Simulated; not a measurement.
## How much do the gradients of NaBH4 depend on the method?

Cell: a Materials Project structure (computed, not necessarily an observed phase), whose atoms a relaxation with PBE at fixed cell left in place.

Space group Pnma (No. 62); a = 9.7298, b = 4.7795, c = 6.5659 Å.

| site | Wyckoff | site symmetry | x | y | z |
| --- | --- | --- | --- | --- | --- |
| Na | 4c | .m. | 0.8536 | 0.7500 | 0.9169 |
| B | 4c | .m. | 0.3614 | 0.2500 | 0.3474 |
| H9 | 8d | 1 | 0.2900 | 0.4594 | 0.3226 |
| H17 | 4c | .m. | 0.4534 | 0.2500 | 0.2200 |
| H21 | 4c | .m. | 0.4066 | 0.2500 | 0.5229 |

One atom of each set is listed.

First run. All values are calculated (DFT, PBE, plane waves and PAW, scalar-relativistic, 420 eV cutoff, Γ-centred 3×6×4 k-points, Fermi–Dirac smearing 0.02 eV), not measured.

| site | V_zz (10²¹ V/m²) | η |
| --- | --- | --- |
| Na | -0.20 | 0.40 |
| B | -0.21 | 0.52 |
| H9 | 1.72 | 0.18 |
| H17 | 1.77 | 0.10 |
| H21 | 1.68 | 0.03 |

Second run. The same atoms and settings, except that the functional is r2SCAN and the cutoff is 500 eV.

Problem. Given the first result, estimate the second.

Solution. 

```json
{"site": "Na", "V_zz": "-0.19", "η": "0.28", "change of V_zz": "+0.01"}
{"site": "B", "V_zz": "-0.21", "η": "0.54", "change of V_zz": "0.00"}
{"site": "H9", "V_zz": "1.72", "η": "0.18", "change of V_zz": "0.00"}
{"site": "H17", "V_zz": "1.77", "η": "0.10", "change of V_zz": "0.00"}
{"site": "H21", "V_zz": "1.68", "η": "0.04", "change of V_zz": "0.00"}
```

No V_zz moves by more than 0.02.

The lattice is static: at room temperature BH₄ may turn and average the couplings of its hydrogen.

Cost: of two timed runs behind this (inputs of 24 atoms), the shorter took 56 s of wall time and the longer 72 s, on one thread of Arm Neoverse V1. Launch command: `dft run input.yaml --threads 1 --pin off --max-ram 2560MiB --backend cpu --events-out ev --progress --plain --runs-dir out`. The hosts were shared, and the program was a development build.
